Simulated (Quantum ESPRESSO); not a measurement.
# BAs: single point with PBEsol

Crystal: BAs.

```
B As
1.0
     0.00000   -2.38850   -2.38850
    -2.38850    0.00000   -2.38850
     2.38850    2.38850   -4.77700
B As
2 2
Direct
  0.51612 0.46567 0.49387
  0.99463 0.01144 0.00204
  0.36963 0.38644 0.87704
  0.86963 0.88644 0.37704
```

```json
{
 "Program": "Quantum ESPRESSO 7.5",
 "Task": "single point",
 "Functional": "PBEsol",
 "Potentials or basis": "PseudoDojo 0.4.1 SR LDA standard",
 "Cutoff": "1088 eV",
 "Density cutoff": "4354 eV",
 "k mesh": "9 × 9 × 5",
 "Occupations": "cold, width 0.136 eV",
 "Spin": "no spin polarisation"
}
```

* Pressure: -0.8 GPa
* Largest force: 3.037 eV/Å
* Band gap on the k mesh: 0.69 eV, indirect (least direct gap 2.18 eV)

Forces on the atoms (eV/Å):
```
B   -1.719  1.607 -1.920
B   -0.074 -0.018  0.014
As   0.010 -0.278  0.318
As   1.782 -1.311  1.588
```

Stress tensor (GPa, compression positive):
```
-0.92 -2.64  2.27
-2.64 -0.67 -2.57
 2.27 -2.57 -0.91
```

Levels at points of the mesh, in eV from the valence-band top:
| k point | band 14 | band 15 | band 16 | band 17 | band 18 | band 19 | band 20 | band 21 | band 22 | band 23 |
| --- | --- | --- | --- | --- | --- | --- | --- | --- | --- | --- |
| (0.00, 0.00, 0.00) | -2.65 | -1.93 | -0.86 | -0.13 | 0.00 | 2.18 | 2.48 | 2.67 | 3.28 | 3.97 |

Run time: 6.5 min on 1 thread of Intel(R) Xeon(R) Platinum 8259CL CPU @ 2.50GHz (Skylake/Cascade Lake) (shared host), peak memory 0.42 GiB.

Caveat: the potentials were made for another functional, which shifts forces and pressure; this smearing can shift energies of a crystal with a gap; an odd mesh through Γ misses points on the zone boundary, where band edges often lie.
